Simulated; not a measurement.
A plane-wave DFT run (scalar-relativistic PAW potentials unless the input names others): input and command.

```yaml
crystal:
  lattice:
    - [4.0672722092, 0.0, 0.0]
    - [0.0, 4.0672722092, 0.0]
    - [0.0, 0.0, 9.7017605444]
  atoms:
    - { symbol: "Y", position: [0.5, 0.0, 0.2537212417] }
    - { symbol: "Y", position: [0.0, 0.5, 0.7462787583] }
    - { symbol: Si, position: [0.0, 0.0, 0.5] }
    - { symbol: Si, position: [0.5, 0.5, 0.5] }
    - { symbol: Si, position: [0.5, 0.0, 0.8688629602] }
    - { symbol: Si, position: [0.0, 0.5, 0.1311370398] }
    - { symbol: Ir, position: [0.0, 0.0, 0.0] }
    - { symbol: Ir, position: [0.5, 0.5, 0.0] }
    - { symbol: Ir, position: [0.5, 0.0, 0.6284510852] }
    - { symbol: Ir, position: [0.0, 0.5, 0.3715489148] }
basis:
  ecutwfc: 420
kpoints:
  mp_grid: { grid: [10, 9, 5] }
hamiltonian:
  xc: lda
scf:
  occupations: { method: gaussian, width: 0.1 }
  max_iter: 50
output:
  forces: true
  eigenvalues: true
  stress: true
```

```bash
dft run input.yaml --threads 2 --pin off --max-ram 5120MiB --backend cpu --events-out ev --progress --plain --runs-dir out
```

Abridged log:
```
Pseudopotentials: kind: paw
Pseudopotential: Y, paw, valence charge 11, recommended cutoff 420 eV (normal)
Pseudopotential: Si, paw, valence charge 4, recommended cutoff 420 eV (normal)
Pseudopotential: Ir, paw, valence charge 17, recommended cutoff 420 eV (normal)
Functional definition: SPW92
Crystal: 10 atoms, lattice volume = 160.493 Å³
Basis set: ecut = 420 eV, 3121 PW (Γ)
Bands: 64, of which v1, the nominal top of the filled ones, is band 53 counted from 1 (52 counted from 0)
Symmetry: 8 space group operations
k-points: 90 of 450
Initial density: superposition of atomic densities (neutral atoms: chi_scale 0, normalization atom), corrected by the library's trained network
Initial wavefunctions: pseudopotential atomic-orbital guess
Functional: x = slater, c = lda
SCF iter   1: F=—  HF=-56590.427003 eV  |F-HF|=—  |Δ(HF+E_count)|=         —  Δρ=6.63e-3  dr2=4.38e-2  ethr=1.77e-3  ⟨swp⟩=6.0  Hψ=21586  notcnv=0  defer=39
SCF iter   2: F=—  HF=-56590.421313 eV  |F-HF|=—  |Δ(HF+E_count)|=   5.69e-3  Δρ=3.64e-3  dr2=1.30e-2  ethr=4.13e-5  ⟨swp⟩=1.8  Hψ=7382  notcnv=0  defer=50
SCF iter   3: F=—  HF=-56590.418646 eV  |F-HF|=—  |Δ(HF+E_count)|=   2.67e-3  Δρ=6.25e-4  dr2=7.88e-4  ethr=1.23e-5  ⟨swp⟩=2.7  Hψ=8423  notcnv=0  defer=50
SCF iter   4: F=—  HF=-56590.418457 eV  |F-HF|=—  |Δ(HF+E_count)|=   1.89e-4  Δρ=1.42e-4  dr2=5.86e-5  ethr=7.43e-7  ⟨swp⟩=2.3  Hψ=7889  notcnv=0  defer=50
SCF iter   5: F=—  HF=-56590.418438 eV  |F-HF|=—  |Δ(HF+E_count)|=   1.89e-5  Δρ=3.09e-5  dr2=6.40e-6  ethr=5.53e-8  ⟨swp⟩=2.0  Hψ=5691  notcnv=0  defer=50
SCF iter   6: F=—  HF=-56590.418437 eV  |F-HF|=—  |Δ(HF+E_count)|=   7.16e-7  Δρ=1.14e-5  dr2=1.60e-6  ethr=6.03e-9  ⟨swp⟩=2.5  Hψ=7599  notcnv=0  defer=50
SCF iter   7: F=—  HF=-56590.418437 eV  |F-HF|=—  |Δ(HF+E_count)|=   1.35e-7  Δρ=3.58e-6  dr2=1.36e-7  ethr=1.51e-9  ⟨swp⟩=1.6  Hψ=5497  notcnv=0  defer=50
SCF iter   8: F=-56590.418437 eV  HF=-56590.418437 eV  |F-HF|=7.68e-9  |Δ(HF+E_count)|=   1.56e-8  Δρ=1.07e-6  dr2=8.68e-9  ethr=9.43e-11  ⟨swp⟩=9.3  Hψ=18253  notcnv=0
SCF 1 converged in 8 iterations: F = -56590.418437 eV  dr2 = 8.68e-9
SCF converged after 8 iterations
Free energy (F): -56590.418437 eV
Harris-Foulkes:  -56590.418437 eV  (|F-HF|=7.68e-9)
Internal energy: -56590.397460 eV  (E = F + TS)
E sigma→0 (E₀):  -56590.407948 eV
Entropy (-TS):   -0.020977 eV (-2.098 meV/atom)
Fermi energy:    16.294362 eV
--- Forces (eV/Å), atoms counted from 1 ---
  atom   1  Y      0.00000000     0.00000000    -0.00288255
  atom   2  Y      0.00000000     0.00000000     0.00288255
  atom   3  Si     0.00000000     0.00000000     0.02716609
  atom   4  Si     0.00000000     0.00000000    -0.02716609
  atom   5  Si     0.00000000     0.00000000    -0.00705820
  atom   6  Si     0.00000000     0.00000000     0.00705820
  atom   7  Ir     0.00000000     0.00000000     0.01987691
  atom   8  Ir     0.00000000     0.00000000    -0.01987691
  atom   9  Ir     0.00000000     0.00000000     0.02737904
  atom  10  Ir     0.00000000     0.00000000    -0.02737904
--- Stress (GPa, compression-positive) ---
        0.089064       0.000000       0.000000
        0.000000      -0.139627       0.000000
        0.000000       0.000000       0.022571
  P = ⅓ Tr σ = -0.0093 GPa (-0.093 kbar)
```

Question: What should be changed?

Answer: The fault is a mesh that breaks the symmetry (kpoints.mp_grid.grid: [10, 10, 4] → [10, 9, 5], the first being the value of the sound run). Setting it back cures it. The log, from which this was withheld above, says: «Warning: crystal.symmetry: narrowed to the stabiliser of the k-point mesh — unitary ops 16 → 8; excluded 8 operations that carry a point of the 10×9×5 mesh (shift [0, 0, 0]) off the mesh (the run samples exactly the mesh kpoints.mp_grid names, as under crystal.symmetry.detect: false, and its converged state has the mesh's symmetry, not the crystal's; ε∞ …» The run converged all the same, with an energy at zero smearing 0.47 meV/atom below the reference's, pressure -0.01 GPa, largest force 0.027 eV/Å, no gap on the mesh, so convergence alone doesn't show that an input is right. A reference run on usual settings, whose relaxation ended at this geometry, converged, and the end of its own relaxation has pressure 0.00 GPa, largest force 0.001 eV/Å, no gap on the mesh.

It took 32 s on 2 threads of Arm Neoverse V1, on a shared host, peak memory 0.86 GiB.